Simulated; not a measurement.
Hf under changes of volume

One of the cells (21.882 Å³/atom); the others are scaled copies at fixed shape and fractional positions:

```xyz
1
Lattice="0.0000 2.2200 2.2200 2.2200 0.0000 2.2200 2.2200 2.2200 0.0000" Properties=species:S:1:pos:R:3 pbc="T T T"
Hf    0.0000    0.0000    0.0000
```

This isn't the form of Hf at room conditions, which is hcp.

| Quantity | Value |
| --- | --- |
| Program | unnamed code |
| Functional | r2SCAN |
| Potentials or basis | all-electron LAPW, scalar-relativistic |
| Cutoff | 211 eV (chosen from the basis error) |
| Basis error allowed | 0.001 eV/atom |
| k mesh | 10 × 10 × 10 |
| Occupations | fermi-dirac, width 0.05 eV |
| Spin | no spin polarisation |

```tsv
volume (Å³/atom)	energy over the lowest point (meV/atom)	pressure (GPa)
20.569	52.24	10.0
21.007	29.17	7.3
21.444	13.26	4.8
21.882	?	?
22.320	0.00	0.5
22.757	1.31	-1.4
23.195	7.45	-3.1
```

Question: What does the run at 21.882 Å³/atom give?

Answer: Energy over the lowest point 3.78 meV/atom; pressure 2.5 GPa.

Worked out: A Birch-Murnaghan fit of order 3 (a polynomial in V^(-2/3)) to the other rows has its minimum at 22.41 Å³/atom with B0 = V·E''(V) = 95 GPa and B' = 4.4. It gives 3.73 meV/atom at 21.882 Å³/atom, against the run's 3.78, and -dE/dV = 2.4 GPa, against 2.5.

Energies are extrapolated to zero smearing.

Cost: 7 timed runs behind this (r2SCAN single point) needed 6.1 to 10 s of wall time each (median 8 s), on one thread of AMD EPYC 7R13 (Zen 3). Launch command: `dft run input.yaml --threads 1 --pin off --max-ram 3072MiB --backend cpu --events-out ev --progress --plain --runs-dir out`. The hosts were shared, and the program was a development build.
